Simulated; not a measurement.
A (100) slab of InAg$_{3}$ (Pm-3m (No. 221)), 5 planes, outer planes InAg (top) and InAg (bottom), with 10 atoms (In3Ag7) in a surface cell of A = 17.935 Å², as cut from the bulk:

```xyz
10
Lattice="4.2349 0.0000 0.0000 0.0000 4.2349 0.0000 0.0000 0.0000 23.4698" Properties=species:S:1:pos:R:3 pbc="T T T"
In    0.0000    0.0000    7.5000
Ag    2.1175    2.1175    7.5000
Ag    0.0000    2.1175    9.6175
Ag    2.1175    0.0000    9.6175
In    0.0000    0.0000   11.7349
Ag    2.1175    2.1175   11.7349
Ag    0.0000    2.1175   13.8524
Ag    2.1175    0.0000   13.8524
In    0.0000    0.0000   15.9698
Ag    2.1175    2.1175   15.9698
```

The calculation used DFT PBE, scalar-relativistic, plane waves, PAW. Settings: cutoff 420 eV, Γ-centred mesh 8×8×1 on the computed 10-atom cell, Gaussian smearing of 0.10 eV; no spin polarisation. The cell repeats along c with a dipole correction in the vacuum.

The relaxed slab holds 2.33 formula units of InAg$_{3}$ and 0.67 further In. Against those formula units in the bulk and the further In in its standard state it lies 1.329 eV higher. The formation energy of InAg$_{3}$ from the standard states is -0.144 eV a formula unit (uncorrected, no zero-point or thermal terms).

Task: Over what range can the chemical potential of In vary, and what is the surface energy at both ends?

Result: In contact with the bulk, μ(In) + 3μ(Ag) is fixed. With Δμ counted from the standard states, Δμ(In) ≤ 0 keeps elemental In from forming, and Δμ(Ag) ≤ 0 requires Δμ(In) ≥ ΔH = -0.144 eV. Other compounds of In and Ag can narrow this range. Then γ, the mean of both faces, = [1.329 eV − 0.67·Δμ(In)]/(2A). At the In-rich end (Δμ = 0): 1.329/(2 × 17.935) × 16.02 = 0.59 J/m². At the In-poor end: (1.329 + 0.096)/(2 × 17.935) × 16.02 = 0.64 J/m².

Task: How does its energy depend on growth conditions?

Result: It carries an excess of In, so its energy falls by 0.30 J/m² for each eV that μ(In) rises: In-rich conditions lower it; whether it appears depends on the other terminations.

Cost: 6 of the runs behind this needed 4.6 s to 7.3 min of wall time each (median 41 s), on one thread (processor not recorded). For example: PBE cell relaxation (4 atoms), 51 s; PBE single point (2 runs, 4 to 10 atoms), 9.7 s to 1.8 min each; PBE relaxation (10 atoms), 7.3 min. The times give a sense of scale, and aren't a controlled comparison. The program was a development build.
